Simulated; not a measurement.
Relaxing GaIr

Theory: DFT PBE, scalar-relativistic, plane waves, PAW.

The start is a database structure of GaIr, space group Pm-3m (No. 221).

The final relaxation ran on this input, with the default PAW datasets:

```yaml
crystal:
  lattice:
    - [3.057089055, 0.0, 0.0]
    - [0.0, 3.057089055, 0.0]
    - [0.0, 0.0, 3.057089055]
  atoms:
    - { symbol: Ga, position: [0.0, 0.0, 0.0] }
    - { symbol: Ir, position: [0.5, 0.5, 0.5] }
basis:
  ecutwfc: 420
kpoints:
  mp_grid: { grid: [18, 18, 18] }
hamiltonian:
  xc: pbe
scf:
  occupations: { method: gaussian, width: 0.1 }
output:
  forces: true
  stress: true
  eigenvalues: true
relax:
  adjacent_minimum: "off"
  f_tol: 0.01
  max_steps: 80
  cell: { stress_tol: 0.05 }
```

Launched as:

```bash
dft run input.yaml --threads 1 --pin off --max-ram 2560MiB --backend cpu --events-out ev --progress --plain --runs-dir out
```

Time: 16 s on 1 thread of Arm Neoverse V1, on a shared host, peak memory 0.4 GiB.

The program printed at the end:

```
SCF converged after 8 iterations
Free energy (F): -15719.057180 eV
Harris-Foulkes:  -15719.057180 eV  (|F-HF|=0.00e0)
Internal energy: -15719.053787 eV  (E = F + TS)
E sigma→0 (E₀):  -15719.055483 eV
Entropy (-TS):   -0.003393 eV (-1.697 meV/atom)
Fermi energy:    19.831124 eV
--- Per-component energies (eV) ---
  E_band       = -93.020457
  E_kinetic    = 742.358418
  E_local      = -2697.931926  (includes V_loc(G=0)·N_el)
  E_nonlocal   = 499.605601
  E_hartree    = 1184.821011
  E_xc         = -337.675150
  E_vxc        = -359.065430  (∫ρ·V_xc dr)
  E_paw        = -11215.003308  (= ΣΔE_a)
  E_vpaw       = -647.629080  (= ΣTr[D̂ρ^β])
  E_aug_tail   = -0.000061  (compensation charges beyond the density's cutoff)
  E_ewald      = -3895.228371
  E_smearing   = -0.003393  (= −TS)
  E_closure    =  0.000000  (closes the sum)
  Σ components = -15719.057180   (vs F -15719.057180, Δ=0.00e0)
--- Forces (eV/Å), atoms counted from 1 ---
  atom   1  Ga     0.00000000     0.00000000     0.00000000
  atom   2  Ir     0.00000000     0.00000000     0.00000000
  max |Σ_I F_I| component: 1.59e-28 eV/Å
--- Stress (GPa, compression-positive) ---
       -0.029953       0.000000       0.000000
        0.000000      -0.029953       0.000000
        0.000000       0.000000      -0.029953
  P = ⅓ Tr σ = -0.0300 GPa (-0.300 kbar)
--- Relaxed structure (1 steps of the walk, 1 accepted, 1 SCFs on fresh bases) ---
  F+E_penalty+E_count = -15719.05718005 eV   max|allowed force component| = 8.060e-29 eV/Å   (the final SCF, on the basis selected at the relaxed cell)
  cell:  # Å, volume = 28.5709 Å³
    - [3.057089, 0.0, 0.0]
    - [0.0, 3.057089, 0.0]
    - [0.0, 0.0, 3.057089]
  atoms:
    - { symbol: Ga, position: [0.0, 0.0, 0.0] }
    - { symbol: Ir, position: [0.500000, 0.500000, 0.500000] }
```

Absolute energies hang on the potentials; compare differences alone.

The result has space group Pm-3m (No. 221). Ga has 8 Ir at 2.65 Å and 6 Ga at 3.06 Å; Ir has 8 Ga at 2.65 Å and 6 Ir at 3.06 Å.

Against the elements it lies at -0.36 eV/atom. Formation energies are uncorrected and refer to the elements' standard structures at the same level.

The k mesh leaves about 4 meV/atom of noise in metals. Spin–orbit coupling is left out.

Symmetry constrained the relaxation, so the result can be a saddle point.